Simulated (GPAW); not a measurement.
# InP (F-43m) in GPAW: notebook, part 2 of 2

GPAW 26.7.0.

### Step 6. Band structure, PBE

File run.py:

```python
from ase.dft.bandgap import bandgap
from ase.io import write
from ase.spacegroup import crystal
from gpaw import GPAW

# In 4a
# P 4c
atoms = crystal(['In', 'P'],
                basis=[[0.0, 0.0, 0.0],
                       [0.25, 0.25, 0.25]],
                spacegroup=216, setting=1,  # F-43m
                cellpar=[5.861, 5.861, 5.861, 90.0, 90.0, 90.0],
                primitive_cell=True)

calc = GPAW(mode='fd',
            h=0.2,
            xc='PBE',
            kpts={'size': (6, 6, 6), 'gamma': True},
            occupations={'name': 'fermi-dirac', 'width': 0.05},
            nbands=18,
            convergence={'density': 1e-05, 'energy': 1e-05},
            maxiter=150,
            txt='gpaw.txt')
atoms.calc = calc
energy = atoms.get_potential_energy()
forces = atoms.get_forces()
calc.write('gs.gpw')
write('result.traj', atoms)
print(f'Energy: {energy:.6f} eV')
print('Forces (eV/A):')
print(forces.round(4))
print('Fermi level:', round(calc.get_fermi_level(), 4), 'eV')
print(f'Gap: {bandgap(calc)[0]:.4f} eV, direct: {bandgap(calc, direct=True)[0]:.4f} eV')

path = atoms.cell.bandpath('GXWKGLUWLK,UX', npoints=60, eps=1e-4)
bs_calc = calc.fixed_density(kpts=path, symmetry='off', nbands=30,
                             convergence={'bands': 'CBM+6.0', 'eigenstates': 1e-6}, txt='bands.txt')
bs = bs_calc.band_structure()
bs.write('bs.json')
print(f'Gap on the path: {bandgap(bs_calc)[0]:.4f} eV')
```

Potentials or basis: GPAW PAW data sets (gpaw-data 1.2.1), fd.

The run is started by

```bash
> OMP_NUM_THREADS=1 python run.py
```

gpaw.txt:

```text
__  _  _
 | _ |_)|_||  |
 |__||  | ||/\| - 26.7.0

Input parameters:
  mode=FD(),
  convergence={'density': 1e-05, 'energy': 1e-05},
  h=0.2,
  kpts=MonkhorstPack(size=(6, 6, 6), gamma=True),
  maxiter=150,
  nbands=18,
  occupations=Occupations(name='fermi-dirac', width=0.05),
  xc=XC(name='PBE')

Diagonalizing LCAO Hamiltonian
Converting LCAO to fd mode

           P

       In

Atoms  # Å, Bohr magnetons
|   | symbol |        x |        y |        z |    initial magnetic moments |
|---|--------|----------|----------|----------|-----------------------------|
| 0 |     In | 0.000000 | 0.000000 | 0.000000 | ( 0.0000,  0.0000,  0.0000) |
| 1 |      P | 1.465250 | 1.465250 | 1.465250 | ( 0.0000,  0.0000,  0.0000) |

Unit cell  # Å
[... 170 lines left out ...]
|iter:   1| |   -9.140035 | +0.06 |       |
|iter:   2| |   -9.083829 | -1.29 | -1.11 |
|iter:   3| |   -8.800613 | -1.32 | -1.15 |
|iter:   4| |   -8.805263 | -2.65 | -1.83 |
|iter:   5| |   -8.806465 | -3.28 | -2.25 |
|iter:   6| |   -8.806592 | -4.26 | -2.94 |
|iter:   7| |   -8.806605c| -5.03 | -3.47 |
|iter:   8| |   -8.806605c| -5.84 | -4.36 |
|iter:   9| |   -8.806605c| -6.73 | -4.95 |
|iter:  10| |   -8.806605c| -7.45c| -5.34c|

Converged in 10 steps
Energy contributions relative to reference atoms: (reference = -169278.333319)

Energy contributions:
  Kinetic:          22.189087
  Coulomb:         -20.650448
  Zero:              0.328094
  External:          0.000000
  Xc:              -10.673333
  Entropy:          -0.000011
  Spinorbit:         0.000000
  ----------------------------
  Free energy:      -8.806611
  Extrapolated:     -8.806605

dipole moment: (-22.482815, -22.482815, -22.482815)  # |e|*Ang

Fermi level: 5.305
Eigenvalues  # (at kpt = [0.000, 0.000, 0.000])
| band index |      eig [eV] | occ [0-2] |
|------------|---------------|-----------|
|          0 |        -9.195 |     2.000 |
|          1 |        -9.195 |     2.000 |
|          2 |        -9.189 |     2.000 |
|          3 |        -9.032 |     2.000 |
|          4 |        -9.032 |     2.000 |
|          5 |        -6.599 |     2.000 |
[... 10 lines left out ...]
|         16 |        16.130 |     0.000 |
|         17 |        16.132 |     0.000 |

Gap: 0.713 eV
Transition (v -> c):
  (s=0, k=0, n=8, [0.00, 0.00, 0.00]) -> (s=0, k=0, n=9, [0.00, 0.00, 0.00])
No difference between direct/indirect transitions

Forces  # eV/Ang
|        x |        y |       z |
|----------|----------|---------|
|  0.00000 | -0.00000 | 0.00000 |  # In   0
| -0.00000 |  0.00000 | 0.00000 |  # P    1

# Writing to gs.gpw (mode='')
```

stdout:

```text
Energy: -8.806605 eV
Forces (eV/A):
[[ 0. -0.  0.]
 [-0.  0.  0.]]
Fermi level: 5.3052 eV
Gap: 0.7127 eV, direct: 0.7127 eV
Gap on the path: 0.7127 eV
```

Results:

```
Free energy             : -8.8066 eV
Band gap on the k mesh  : 0.71 eV, direct
Band gap along the path : 0.71 eV, direct
```

Levels at the corners of the path, in eV from the valence-band top:
```
point  band 7  band 8  band 9  band 10  band 11  band 12
    Γ    0.00    0.00    0.00     0.71     4.06     4.06
    X   -5.75   -2.34   -2.34     1.76     2.28     9.21
    W   -5.60   -2.96   -2.93     4.29     4.38     5.55
    K   -5.61   -3.32   -1.95     2.36     4.39     7.49
    Γ    0.00    0.00    0.00     0.71     4.06     4.06
    L   -5.74   -0.98   -0.98     1.50     4.79     4.79
    U   -5.61   -3.32   -1.95     2.36     4.39     7.49
    W   -5.60   -2.96   -2.93     4.29     4.38     5.55
    L   -5.74   -0.98   -0.98     1.50     4.79     4.79
    K   -5.61   -3.32   -1.95     2.36     4.39     7.49
    U   -5.61   -3.32   -1.95     2.36     4.39     7.49
    X   -5.75   -2.34   -2.34     1.76     2.28     9.21
```

Caveat: the real-space grid adds noise to forces; spin-orbit coupling is left out, which moves the levels of the heavy elements.

### Step 7. The runs side by side

| task | level | potentials or basis | spin | cutoff (eV) | band path | band points | spin axis theta (degrees) | spin axis phi (degrees) | grid spacing | gap on the mesh (eV) | V0 of scaled cells (Å³/atom) | B0 (GPa) |
| --- | --- | --- | --- | --- | --- | --- | --- | --- | --- | --- | --- | --- |
| equation of state | r2SCAN+D3(BJ) | GPAW PAW data sets (gpaw-data 1.2.1), pw | off | 600 | - | - | - | - | - | - | - | - |
| equation of state | RPBE+D3 | the program's PAW data sets (release 1.2.1) made for this functional, pw | off | 600 | - | - | - | - | - | - | 26.18 | 60 |
| equation of state | PBEint | PAW data sets generated in the run's folder for this functional, pw | off | 600 | - | - | - | - | - | - | 25.64 | 65 |
| band structure | r2SCAN | GPAW PAW data sets (gpaw-data 1.2.1), pw | SOC, no magnetisation | 600 | GXWKGLUWLK,UX | 100 | 90 | 0 | - | 1.11 | - | - |
| band structure | PBE | GPAW PAW data sets (gpaw-data 1.2.1), fd | off | - | GXWKGLUWLK,UX | 60 | - | - | 0.2 Å | 0.71 | - | - |

Alike in all rows: cell as given; k mesh 6 × 6 × 6; smearing fermi-dirac 0.05 eV.

Caveats: the PAW data sets were made with another functional, which shifts forces and pressure a little (some runs); spin-orbit coupling was added after a scalar SCF, so levels and gaps hold it while energy, forces, pressure and moments don't (some runs); this program's spin-orbit splittings come out too wide for heavy elements (some runs); the real-space grid adds noise to forces (some runs); spin-orbit coupling is left out, which moves the levels of the heavy elements (some runs).

Total energies depend on the potentials used, so only differences within one code and one set of settings carry meaning.

### Step 8. How close it comes

Step 3. A measured bulk modulus of InP is 71 GPa (a printed reference work, data compilation); the calculated 60 GPa misses it by -15.3 %. The fit is for a static lattice scaled at fixed shape and fixed fractional positions.

Step 4. A measured bulk modulus of InP is 71 GPa (a printed reference work, data compilation); the calculated 65 GPa misses it by -8.1 %. The fit is for a static lattice scaled at fixed shape and fixed fractional positions.

Step 5. Against the measured gap of InP, 1.4236 eV (direct; 1.6 K; a printed reference work, data compilation), the calculated 1.11 eV is off by -0.31 eV. The value is that of r2SCAN, without temperature or zero-point motion.

Step 6. Measured gap of InP: 1.4236 eV (direct; 1.6 K; a printed reference work, data compilation). This calculation gives 0.71 eV (-0.71 eV). Spin-orbit coupling on In is left out. The value is that of PBE, without temperature or zero-point motion. Semilocal functionals fall short of measured gaps as a rule.
